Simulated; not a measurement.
## A sheet of Sc2C under strain

A free-standing layer, 3 atoms in a cell of 3.284 × 3.284 Å at 120° (P-3m1), 2.44 Å between its outer nuclei. The program: PBE+D3(BJ), PAW, 420 eV, 15×15×1 mesh. It is strained by x per cent equally along both axes, atoms relaxed; y is the tensile stress along x per length. The small cell can't ripple, as a free sheet would under compression.

| x (%) | y (N/m) | vacuum level over E_F (eV) |
| --- | --- | --- |
| -4.0 | -5.60 | 4.20 |
| -2.0 | ? | ? |
| 0.0 | 0.00 | 4.12 |
| 2.0 | 1.95 | 4.05 |
| 4.0 | 3.17 | 3.96 |
| 7.0 | 4.33 | 3.76 |

Fit y = c1 x + c2 x² to the other rows, give the stiffness, and predict the missing row.

Least squares on the rows shown. y = 1.108 x − 0.07099 x². The stiffness C11 + C12 is 100 c1 = 111 N/m. At x = -2.0 the fit asked for gives -2.50 N/m. The run gave -2.54 N/m, so the fit is 0.04 N/m too high, within the rms miss on the fitted rows (0.07 N/m).

In the withheld run the vacuum level lies 4.16 eV over E_F.

Wall-clock times with 3 atoms in the input, where recorded: PBE+D3(BJ) relaxation (5 runs), 20 to 28 s each; PBE+D3(BJ) cell relaxation (2 runs), 57 to 65 s each. They ran on one thread (processor not recorded). The times give a sense of scale, and aren't a controlled comparison. The program was a development build.
